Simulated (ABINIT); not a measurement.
Here is an ABINIT 10.8.3 (patched build) calculation.

File run.abi:

```
# Datasets: ground state, then fixed potential
ndtset 2

# Pseudopotentials
pp_dirpath "./"
pseudos "Ta.GGA_PBE-JTH.xml, C.GGA_PBE-JTH.xml"

# Structure
acell 3*1.0 Angstrom
rprim
     0.0000000000     2.2230000000     2.2230000000
     2.2230000000     0.0000000000     2.2230000000
     2.2230000000     2.2230000000     0.0000000000
ntypat 2
znucl 73 6
natom 2
typat 1 2
xred
     0.0000000000     0.0000000000     0.0000000000
     0.5000000000     0.5000000000     0.5000000000

# Plane-wave basis
ecut 20.0
pawecutdg 40.0

# Exchange and correlation
ixc -116133

# Bands and occupations
occopt 3
tsmear 0.05 eV

# Spin
nspinor 2
nspden 1
pawspnorb 1

# SCF cycle
nstep 100

# Output
iomode 3
prtwf 0
prteig 0
prtebands 0
enunit 1
prtden1 1

# Dataset 1
kptopt1 4
ngkpt1 10 10 10
nshiftk1 1
shiftk1 0.0 0.0 0.0
nband1 26
tolvrs1 1.0e-9

# Dataset 2: bands along G-X-W-K-G-L-U-W-L-K
iscf2 -2
getden2 1
nband2 34
nbdbuf2 2
tolwfr2 1.0e-12
kptopt2 -9
ndivsm2 5
prteig2 1
kptbounds2
     0.0000000000     0.0000000000     0.0000000000
     0.5000000000     0.0000000000     0.5000000000
     0.5000000000     0.2500000000     0.7500000000
     0.3750000000     0.3750000000     0.7500000000
     0.0000000000     0.0000000000     0.0000000000
     0.5000000000     0.5000000000     0.5000000000
     0.6250000000     0.2500000000     0.6250000000
     0.5000000000     0.2500000000     0.7500000000
     0.5000000000     0.5000000000     0.5000000000
     0.3750000000     0.3750000000     0.7500000000
```

Potentials or basis: JTH PAW PBE v2.0.

Run with:

```sh
$ abinit run.abi > log 2>&1
```

What does it give for the pressure?

-1.1 GPa.

What does it give for the band gap on the k mesh?

None (metal or under the smearing width).

Levels at the corners of the path, in eV from the Fermi level:
```csv
point,band 14,band 15,band 16,band 17,band 18,band 19
Γ,-1.44,-1.07,-1.07,-0.51,-0.51,-0.29
X,-4.55,-1.80,-1.80,-1.40,-1.40,2.68
W,-5.18,-4.64,-4.64,1.69,1.69,1.72
K,-4.79,-3.72,-3.72,-0.54,-0.54,3.20
Γ,-1.44,-1.07,-1.07,-0.51,-0.51,-0.29
L,-5.49,-5.37,-5.37,2.76,2.76,2.79
U,-4.79,-3.72,-3.72,-0.54,-0.54,3.20
W,-5.18,-4.64,-4.64,1.69,1.69,1.72
L,-5.49,-5.37,-5.37,2.76,2.76,2.79
K,-4.79,-3.72,-3.72,-0.54,-0.54,3.20
```

Caveat: the PAW data sets were made with another functional, which shifts forces and pressure a little.

Timing: the PBEsol band structure with spin-orbit coupling behind this (2 atoms in its input) took 2.7 min of wall time on one thread of Arm Neoverse V1. The host was shared with other jobs.
